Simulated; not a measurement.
A crystal relaxed with r2SCAN has space group R-3m:H (No. 166) and a = 3.797 Å, c = 18.903 Å.

```
atom  site       x       y       z
   Y    6c  0.0000  0.0000  0.7415
   O    6c  0.6667  0.3333  0.9546
  Xx    6c  0.3333  0.6667  0.7971
```

r2SCAN gives an indirect gap of 5.493 eV, from k = (-0.042, 0.286, -3/8) to k = (-0.010, 0.328, -0.344); the least direct gap is 5.494 eV at k = (-0.010, 0.328, -0.344). Least and direct gap differ so little that the kind isn't settled. The HSE06 gap is indirect, 6.642 eV (k = (-0.042, 0.286, -3/8) to k = (-0.010, 0.328, -0.344)), below the direct gap of 6.643 eV at k = (-0.010, 0.328, -0.344). Least and direct gap differ so little that the kind isn't settled. Meshes: r2SCAN 8×8×8, HSE06 4×4×4. r2SCAN's ε∞ is 3.3 along x and y, 3.1 along z.

**Question.** Which element is Xx?
A. I
B. F
C. Cl
D. H

**Answer.** B. Xx is F: YOF (R-3m) from a database structure. Y has 4 O at 2.26–2.27 Å and 4 F at 2.42–2.43 Å; O has 4 Y at 2.26–2.27 Å; F has 4 Y at 2.42–2.43 Å.

Calculated for a static, non-magnetic cell.

Where an edge lies off the special points, it is a point of the mesh or the k point where a search put PBE's edge or least direct gap, reused for the other functionals, whose own edges may lie a little apart.

Coordinates of k points refer to the reciprocal vectors of the primitive cell of the runs.

The meshes of the hybrids are coarse, so their gaps aren't converged to the digits shown.

Time and hardware: 7 timed runs behind this (inputs of 6 atoms) took 4.1 s to 1.9 min of wall time each (median 33 s), on 4 threads of Arm Neoverse V2. Among them: PBE band structure, 4.1 s; r2SCAN single point, 6.7 s; PBE relaxation, 17 s; r2SCAN relaxation, 33 s; HSE06 single point, 61 s. The times give a sense of scale, and aren't a controlled comparison. The hosts were shared, so the times are rough. The program was a development build.
